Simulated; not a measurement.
Competing spin states in Mn₃AgN

```yaml
crystal:
  lattice:
    - [8.03900, 0.00000, 0.00000]
    - [0.00000, 4.01950, 0.00000]
    - [0.00000, 0.00000, 4.01950]
  atoms:
    - { symbol: Mn, position: [0.00000, 0.50000, 0.50000] }
    - { symbol: Mn, position: [0.25000, 0.00000, 0.50000] }
    - { symbol: Mn, position: [0.25000, 0.50000, 0.00000] }
    - { symbol: Ag, position: [0.00000, 0.00000, 0.00000] }
    - { symbol: N, position: [0.25000, 0.50000, 0.50000] }
    - { symbol: Mn, position: [0.50000, 0.50000, 0.50000] }
    - { symbol: Mn, position: [0.75000, 0.00000, 0.50000] }
    - { symbol: Mn, position: [0.75000, 0.50000, 0.00000] }
    - { symbol: Ag, position: [0.50000, 0.00000, 0.00000] }
    - { symbol: N, position: [0.75000, 0.50000, 0.50000] }
```

Method: PBE, PAW datasets, plane waves to 420 eV, 4×7×7 Γ-centred mesh, fermi-dirac occupations of width 0.050 eV. The atoms are fixed and numbered as listed; spin is collinear, without spin-orbit coupling.

The cycle has several fixed points for this cell. Moments (μB):

| state | Mn1 | Mn2 | Mn3 | Mn6 | Mn7 | Mn8 | other atoms together | size of the net moment a cell |
| --- | --- | --- | --- | --- | --- | --- | --- | --- |
| A | 2.74 | 2.96 | 2.96 | -2.74 | -2.96 | -2.96 | 0.00 | 0.00 |
| B | -2.81 | -2.68 | 2.96 | -2.81 | 2.93 | 2.91 | 0.02 | 0.63 |
| C | 2.67 | 2.89 | -2.89 | -2.67 | -2.89 | 2.89 | 0.00 | 0.00 |
| D | 2.93 | 2.93 | 2.93 | 2.93 | 2.93 | 2.93 | -0.03 | 19.99 |
| E | 2.77 | 2.89 | -2.89 | -2.77 | 2.89 | -2.89 | 0.00 | 0.00 |
| F | 0.00 | 0.00 | 0.00 | 0.00 | 0.00 | 0.00 | 0.00 | 0.00 |

Site moments are taken in small spheres that don't touch (radius about 0.4 of the atom's shortest bond), so those of the magnetic atoms read low, and they needn't add up to the net moment. State F was run without spin polarisation.

Q: Rank the states by energy at zero smearing.

A: State C (antiparallel, compensated) is lowest; B (antiparallel, not compensated) lies 13.8 meV above it, E (antiparallel, compensated) lies 14.8 meV above it, A (antiparallel, compensated) lies 21 meV above it, D (parallel moments) lies 29 meV above it, F (without moments) lies 394 meV above it, all counted an atom of the cell.

Q: How much does the cell gain by forming moments?

A: 394 meV an atom of the cell, or 657 meV for each Mn atom, against state F, which has none. In a metal like this the level decides whether moments form at all, so this is no ordering energy.

Of 5 runs begun from atoms with typed moments, each in a different pattern, 1 ended in state C: one start isn't enough to call a state the ground state.

The cell is that of a Crystallography Open Database entry, unchanged but doubled along one cell vector so that moments can oppose.

Caveats: only orders that fit this cell and collinear spins were tried, so the true order may need a larger cell or canted moments; atoms and cell are not relaxed, and each state would relax in its own way; the k mesh is coarse, so differences of a few meV are uncertain where a state is a metal; one start a pattern, so a lower state of the same pattern may exist; the nearest magnetic atoms form triangles, which frustrates antiparallel coupling, so the true order may be non-collinear or need another cell.
